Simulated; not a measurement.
**YNi2B2C**

Level of theory: DFT, PBE, scalar-relativistic, collinear spin; plane waves to 420 eV with PAW datasets, 12×12×12 k-mesh, Gaussian smearing of 0.05 eV; PAW files: the program's generated set soft_2.

```
B C Ni Y
1.0
    -1.77103    1.77103    5.20825
     1.77103   -1.77103    5.20825
     1.77103    1.77103   -5.20825
B C Ni Y
2 1 2 1
Direct
  0.14360 0.14360 0.00000
  0.85640 0.85640 0.00000
  0.00000 0.00000 0.00000
  0.75000 0.25000 0.50000
  0.25000 0.75000 0.50000
  0.50000 0.50000 0.00000
```

The chain of runs began from a structure of the Materials Project database, expanded in volume; all values here are this work's own. Such entries can be computed or ordered models and not known phases.

Magnetic state: non-magnetic, site spin moments none.

Which orbitals carry the states at the Fermi level, and how many states are there?

Within 0.1 eV of it: Ni 3d 49 %, Y 4d 19 %, B 2p 17 % (shares among the projected shells). The density of states at the Fermi level is about 3.3 states/eV per cell, averaged over 0.3 eV.

Density of states (tetrahedra, averaged over 0.4 eV; states/eV per cell of 6 atoms; energy in eV from the Fermi level; projections on Löwdin-orthogonalised atomic orbitals, summed over sites):

```
    E  total  Ni 3d up  Ni 3d down  B 2p  Y 4d up  Y 4d down
-5.65    2.7       0.3         0.3   1.0      0.1        0.1
-5.25    3.1       0.5         0.5   1.0      0.1        0.1
-4.85    4.1       0.6         0.6   1.4      0.1        0.1
-4.45    3.5       0.5         0.5   1.1      0.1        0.1
-4.05    3.3       0.7         0.7   1.1      0.1        0.1
-3.65    4.3       1.2         1.2   1.2      0.1        0.1
-3.25    4.9       1.8         1.8   0.7      0.1        0.1
-2.85    7.7       3.2         3.2   0.4      0.2        0.2
-2.45    5.6       2.3         2.3   0.4      0.1        0.1
-2.05    7.8       3.3         3.3   0.2      0.2        0.2
-1.65   11.3       4.8         4.8   0.3      0.2        0.2
-1.25    4.2       1.5         1.5   0.3      0.1        0.1
-0.85    1.7       0.4         0.4   0.3      0.1        0.1
-0.45    1.2       0.3         0.3   0.2      0.1        0.1
-0.05    2.8       0.7         0.7   0.5      0.3        0.3
 0.35    3.0       0.5         0.5   0.6      0.3        0.3
 0.75    1.9       0.3         0.3   0.5      0.3        0.3
 1.15    1.2       0.1         0.1   0.3      0.2        0.2
 1.55    1.0       0.1         0.1   0.2      0.2        0.2
 1.95    1.5       0.1         0.1   0.4      0.2        0.2
 2.35    2.7       0.2         0.2   0.8      0.3        0.3
 2.75    1.7       0.1         0.1   0.5      0.2        0.2
 3.15    1.7       0.1         0.1   0.5      0.3        0.3
 3.55    1.9       0.1         0.1   0.4      0.4        0.4
 3.95    2.5       0.1         0.1   0.4      0.8        0.8
 4.35    3.5       0.1         0.1   0.5      1.1        1.1
 4.75    4.0       0.1         0.1   0.7      1.2        1.2
 5.15    3.2       0.1         0.1   0.7      0.9        0.9
```

With 57 valence electrons in the calculation's cell and no magnetic order, the bands, two electrons each, can't all be full or empty: band theory demands a metal. (Only strong correlation, outside this picture, could make a Mott insulator of it.)

Run time: the run behind this (6 atoms in its input, 2 SCF iterations) took 52 s on 4 threads of Intel Xeon Platinum 8488C (Sapphire Rapids), with a peak memory of 1.8 GiB. The command was `dft run input.yaml --threads 4 --pin off --max-ram 7168MiB --backend cpu --events-out ev --progress --plain --runs-dir out`. The host was shared, and the program was a development build.
